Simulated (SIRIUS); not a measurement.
Crystal: TiBr2.

```
CELL_PARAMETERS angstrom
3.62900 0.00000 0.00000
-1.81450 3.14281 0.00000
0.00000 0.00000 6.49200
ATOMIC_POSITIONS crystal
Br 0.66667 0.33333 0.75000
Br 0.33333 0.66667 0.25000
Ti 0.00000 0.00000 0.00000
```

| Quantity | Value |
| --- | --- |
| Program | SIRIUS 7.10.0 |
| Task | single point |
| Functional | PBE |
| Potentials or basis | PseudoDojo 0.4.1 PBE standard (scalar relativistic) |
| Cutoff | 1152 eV |
| Density cutoff | 4606 eV |
| k mesh | 8 × 8 × 4 |
| Occupations | fermi-dirac, width 0.05 eV |
| Spin | no spin polarisation |

On this cell: pressure -1.0 GPa; largest force 0.114 eV/Å; band gap on the k mesh none (metal or under the smearing width).

The same run follows on a disturbed copy (atoms moved at random, drawn with an rms of 0.05 Å):

```
Br Ti
1.0
     3.62900    0.00000    0.00000
    -1.81450    3.14281    0.00000
     0.00000    0.00000    6.49200
Br Ti
2 1
Direct
  0.68035 0.33702 0.74900
  0.32742 0.64775 0.25329
  0.00309 0.99564 0.99782
```

What does the disturbed cell give?

The energy (extrapolated to zero smearing) moves by +4.3 meV/atom; pressure -1.3 GPa; largest force 0.347 eV/Å; band gap on the k mesh none (metal or under the smearing width).

Forces on the atoms (eV/Å):
```
Br  -0.085 -0.101  0.098
Br   0.024  0.161 -0.306
Ti   0.062 -0.059  0.209
```

Stress tensor (GPa, compression positive):
```
-2.59 -0.17  0.36
-0.17 -1.80  0.87
 0.36  0.87  0.36
```

Caveats: the cell's inner coordinates are idealised or old, which leaves forces on the atoms; semilocal functionals often make such compounds metallic where correlation or magnetic order opens a gap, which also shifts bond lengths; this functional lacks dispersion, which binds the layers, so the pressure and a relaxed spacing across them are unreliable (some runs).

Timing: of two timed runs behind this (PBE single point; inputs of 3 atoms), the shorter took 2 min of wall time and the longer 7.2 min, on one thread of Arm Neoverse V2. The hosts were shared, so the times are rough.
